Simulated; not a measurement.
**Band table of FeCl2**

```xyz
3
Lattice="3.5850 0.0000 0.0000 -1.7925 3.1047 0.0000 0.0000 0.0000 5.7350" Properties=species:S:1:pos:R:3 pbc="T T T"
Fe    0.0000    0.0000    0.0000
Cl    0.0000    2.0698    1.3707
Cl    1.7925    1.0349    4.3643
```

Atoms are numbered in the order listed.

The cell is COD entry 9015767, as deposited and not checked against the literature; nothing was relaxed.

Semilocal functionals without U often leave such compounds metallic or with too small a gap, and the real magnetic order may differ.

The magnetic state is the one reached from the start moments; no search over orders was made, so it needn't be the ground state.

Computed with DFT, PBE, all-electron LAPW, scalar-relativistic.

Settings: a Γ-centred 11×11×6 k mesh, Fermi–Dirac smearing of 0.03 eV, basis error target 1 meV/atom, spin-polarised from start moments Fe1 3 μB, ending with a cell moment of 4.00 μB.

Path points, in fractions of the reciprocal vectors: Γ (0.000, 0.000, 0.000), M (0.500, 0.000, 0.000), K (0.333, 0.333, 0.000), A (0.000, 0.000, 0.500), L (0.500, 0.000, 0.500), H (0.333, 0.333, 0.500). Levels in eV from the Fermi level, spin up; bands 13 to 28, counted from the lowest band of the run. The gap is zero.

```
# k(1/Å) point b13 b14 b15 b16 b17 b18 b19 b20 b21 b22 b23 b24 b25 b26 b27 b28
0.000 Γ -16.58 -15.65 -6.33 -5.10 -5.10 -3.10 -3.10 -3.07 -2.78 -2.78 -2.51 -1.16 -1.16 2.98 4.68 7.96
0.126 - -16.56 -15.64 -6.29 -5.12 -5.09 -3.29 -3.20 -3.08 -2.74 -2.71 -2.52 -1.22 -1.17 3.15 4.85 7.73
0.253 - -16.49 -15.63 -6.18 -5.18 -5.06 -3.75 -3.40 -3.10 -2.72 -2.60 -2.57 -1.35 -1.20 3.59 5.30 7.24
0.379 - -16.38 -15.60 -6.01 -5.26 -5.02 -4.31 -3.59 -3.14 -2.84 -2.63 -2.57 -1.45 -1.21 4.15 5.76 6.88
0.506 - -16.24 -15.58 -5.82 -5.34 -4.97 -4.83 -3.75 -3.22 -3.11 -2.64 -2.61 -1.46 -1.19 4.61 5.74 7.11
0.632 - -16.08 -15.56 -5.79 -5.36 -5.12 -4.93 -3.86 -3.54 -3.21 -2.70 -2.66 -1.43 -1.16 4.70 5.65 7.26
0.759 - -15.93 -15.56 -6.06 -5.31 -5.04 -4.90 -3.93 -3.88 -3.27 -2.81 -2.70 -1.41 -1.11 4.51 5.63 7.09
0.885 - -15.81 -15.58 -6.29 -5.27 -4.88 -4.86 -4.13 -3.96 -3.34 -2.89 -2.74 -1.40 -1.08 4.35 5.59 6.92
1.012 M -15.75 -15.60 -6.37 -5.25 -4.88 -4.78 -4.23 -3.96 -3.37 -2.92 -2.75 -1.40 -1.07 4.29 5.56 6.86
1.085 - -15.75 -15.60 -6.36 -5.26 -4.87 -4.77 -4.22 -4.04 -3.35 -2.92 -2.73 -1.40 -1.11 4.32 5.63 6.87
1.158 - -15.74 -15.60 -6.32 -5.28 -4.86 -4.76 -4.22 -4.19 -3.32 -2.90 -2.68 -1.43 -1.19 4.39 5.82 6.90
1.231 - -15.73 -15.59 -6.26 -5.32 -4.83 -4.74 -4.46 -4.16 -3.30 -2.87 -2.61 -1.46 -1.32 4.48 6.12 6.97
1.304 - -15.71 -15.59 -6.19 -5.35 -4.79 -4.74 -4.68 -4.14 -3.29 -2.82 -2.55 -1.51 -1.46 4.56 6.48 7.11
1.377 - -15.69 -15.59 -6.09 -5.39 -4.97 -4.74 -4.67 -4.15 -3.30 -2.77 -2.51 -1.58 -1.56 4.60 6.87 7.31
1.450 - -15.66 -15.59 -5.99 -5.41 -5.18 -4.69 -4.65 -4.17 -3.31 -2.70 -2.50 -1.66 -1.61 4.62 7.23 7.52
1.523 - -15.64 -15.60 -5.91 -5.42 -5.35 -4.64 -4.62 -4.21 -3.33 -2.63 -2.52 -1.71 -1.66 4.61 7.51 7.69
1.596 K -15.62 -15.62 -5.87 -5.42 -5.42 -4.62 -4.62 -4.23 -3.33 -2.57 -2.57 -1.70 -1.70 4.61 7.68 7.68
1.742 - -15.68 -15.57 -5.93 -5.38 -5.29 -4.68 -4.68 -4.13 -3.30 -2.71 -2.47 -1.73 -1.58 4.65 7.39 7.68
1.888 - -15.80 -15.55 -5.90 -5.34 -5.12 -4.83 -4.70 -3.90 -3.19 -2.84 -2.40 -1.72 -1.42 4.77 7.02 7.58
2.034 - -15.96 -15.55 -5.73 -5.34 -5.15 -4.90 -4.54 -3.63 -3.10 -2.86 -2.36 -1.67 -1.32 4.94 6.55 7.70
2.180 - -16.14 -15.56 -5.70 -5.33 -5.13 -4.81 -4.23 -3.31 -3.09 -2.77 -2.36 -1.55 -1.31 4.93 6.25 7.05
2.326 - -16.31 -15.59 -5.92 -5.28 -5.03 -4.44 -3.88 -3.09 -2.98 -2.70 -2.41 -1.40 -1.35 4.44 6.25 6.49
2.472 - -16.46 -15.62 -6.13 -5.20 -5.05 -3.87 -3.54 -3.09 -2.71 -2.69 -2.49 -1.35 -1.26 3.77 5.50 7.05
2.618 - -16.55 -15.64 -6.28 -5.13 -5.09 -3.34 -3.25 -3.08 -2.73 -2.69 -2.52 -1.23 -1.18 3.20 4.91 7.66
2.765 Γ -16.58 -15.65 -6.33 -5.10 -5.10 -3.10 -3.10 -3.07 -2.78 -2.78 -2.51 -1.16 -1.16 2.98 4.68 7.96
2.833 - -16.58 -15.66 -6.31 -5.10 -5.10 -3.10 -3.10 -3.08 -2.79 -2.79 -2.54 -1.15 -1.15 3.03 4.68 7.96
2.901 - -16.56 -15.68 -6.25 -5.10 -5.10 -3.10 -3.10 -3.10 -2.80 -2.80 -2.63 -1.14 -1.14 3.15 4.70 7.93
2.970 - -16.54 -15.71 -6.15 -5.09 -5.09 -3.17 -3.10 -3.10 -2.81 -2.81 -2.73 -1.13 -1.13 3.33 4.72 7.90
3.038 - -16.51 -15.75 -6.03 -5.09 -5.09 -3.30 -3.10 -3.10 -2.83 -2.83 -2.81 -1.11 -1.11 3.56 4.75 7.86
3.107 - -16.47 -15.80 -5.89 -5.08 -5.08 -3.47 -3.10 -3.10 -2.86 -2.85 -2.85 -1.09 -1.09 3.80 4.77 7.83
3.175 - -16.44 -15.84 -5.75 -5.08 -5.08 -3.64 -3.10 -3.10 -2.88 -2.86 -2.86 -1.07 -1.07 4.02 4.77 7.80
3.244 - -16.42 -15.87 -5.65 -5.08 -5.08 -3.77 -3.10 -3.10 -2.89 -2.87 -2.87 -1.06 -1.06 4.18 4.76 7.78
3.312 A -16.41 -15.88 -5.61 -5.08 -5.08 -3.83 -3.10 -3.10 -2.90 -2.88 -2.88 -1.06 -1.06 4.24 4.75 7.77
3.439 - -16.39 -15.87 -5.59 -5.15 -5.07 -3.74 -3.33 -3.23 -3.02 -2.77 -2.64 -1.17 -1.09 4.33 4.92 7.65
3.565 - -16.32 -15.84 -5.54 -5.31 -5.04 -3.79 -3.53 -3.42 -3.04 -2.63 -2.49 -1.45 -1.15 4.54 5.35 7.39
3.692 - -16.22 -15.79 -5.51 -5.49 -5.01 -4.23 -3.60 -3.34 -3.07 -2.56 -2.47 -1.70 -1.23 4.69 5.77 7.27
3.818 - -16.10 -15.74 -5.66 -5.56 -4.97 -4.52 -3.74 -3.31 -3.10 -2.57 -2.57 -1.77 -1.27 4.64 5.86 7.41
3.945 - -15.96 -15.70 -5.90 -5.67 -4.95 -4.60 -3.81 -3.46 -3.14 -2.65 -2.65 -1.66 -1.28 4.45 5.66 7.51
4.071 - -15.84 -15.66 -6.18 -5.71 -4.95 -4.61 -3.83 -3.60 -3.20 -2.78 -2.71 -1.49 -1.27 4.24 5.42 7.45
4.198 - -15.74 -15.65 -6.39 -5.70 -4.95 -4.68 -3.81 -3.58 -3.30 -2.88 -2.77 -1.35 -1.26 4.09 5.24 7.32
4.324 L -15.68 -15.66 -6.46 -5.69 -4.95 -4.73 -3.79 -3.50 -3.39 -2.93 -2.79 -1.30 -1.25 4.03 5.18 7.26
4.397 - -15.68 -15.66 -6.45 -5.69 -4.95 -4.72 -3.87 -3.53 -3.36 -2.91 -2.78 -1.30 -1.26 4.08 5.23 7.29
4.470 - -15.68 -15.65 -6.41 -5.68 -4.93 -4.72 -4.06 -3.61 -3.33 -2.87 -2.74 -1.29 -1.28 4.20 5.37 7.39
4.543 - -15.67 -15.65 -6.33 -5.67 -4.91 -4.73 -4.28 -3.73 -3.31 -2.83 -2.70 -1.32 -1.26 4.39 5.59 7.54
4.616 - -15.66 -15.63 -6.24 -5.66 -4.87 -4.79 -4.47 -3.88 -3.31 -2.78 -2.66 -1.34 -1.25 4.62 5.84 7.37
4.689 - -15.65 -15.62 -6.11 -5.65 -4.98 -4.81 -4.54 -4.04 -3.31 -2.74 -2.64 -1.35 -1.24 4.86 6.11 7.10
4.762 - -15.63 -15.61 -5.97 -5.64 -5.21 -4.74 -4.54 -4.22 -3.32 -2.70 -2.63 -1.34 -1.25 5.07 6.34 6.85
4.835 - -15.62 -15.61 -5.81 -5.63 -5.44 -4.65 -4.52 -4.38 -3.33 -2.68 -2.63 -1.31 -1.26 5.22 6.52 6.67
4.908 H -15.61 -15.61 -5.65 -5.62 -5.62 -4.57 -4.50 -4.50 -3.33 -2.65 -2.65 -1.28 -1.28 5.27 6.59 6.59
5.054 - -15.65 -15.61 -5.91 -5.63 -5.29 -4.72 -4.48 -4.28 -3.30 -2.72 -2.61 -1.34 -1.26 5.14 6.50 6.71
5.201 - -15.73 -15.62 -5.98 -5.68 -5.02 -4.70 -4.49 -3.97 -3.19 -2.81 -2.58 -1.39 -1.33 4.95 6.38 6.94
5.347 - -15.86 -15.66 -5.87 -5.71 -4.92 -4.51 -4.51 -3.64 -3.01 -2.85 -2.57 -1.49 -1.41 4.85 6.38 7.14
5.493 - -16.01 -15.71 -5.67 -5.66 -4.95 -4.46 -4.22 -3.36 -2.98 -2.67 -2.57 -1.68 -1.39 4.82 6.42 7.23
5.639 - -16.16 -15.77 -5.55 -5.51 -5.00 -4.27 -3.90 -3.29 -3.01 -2.55 -2.50 -1.74 -1.31 4.78 6.13 7.23
5.785 - -16.29 -15.83 -5.53 -5.36 -5.04 -3.87 -3.60 -3.44 -3.02 -2.59 -2.47 -1.53 -1.19 4.61 5.53 7.35
5.931 - -16.38 -15.86 -5.58 -5.17 -5.06 -3.71 -3.39 -3.27 -3.02 -2.74 -2.61 -1.21 -1.10 4.36 4.98 7.62
6.077 A -16.41 -15.88 -5.61 -5.08 -5.08 -3.83 -3.10 -3.10 -2.90 -2.88 -2.88 -1.06 -1.06 4.24 4.75 7.77
```

The run behind this (3 atoms in its input) took 53 s (wall time) on one thread (processor not recorded). The program was a development build.
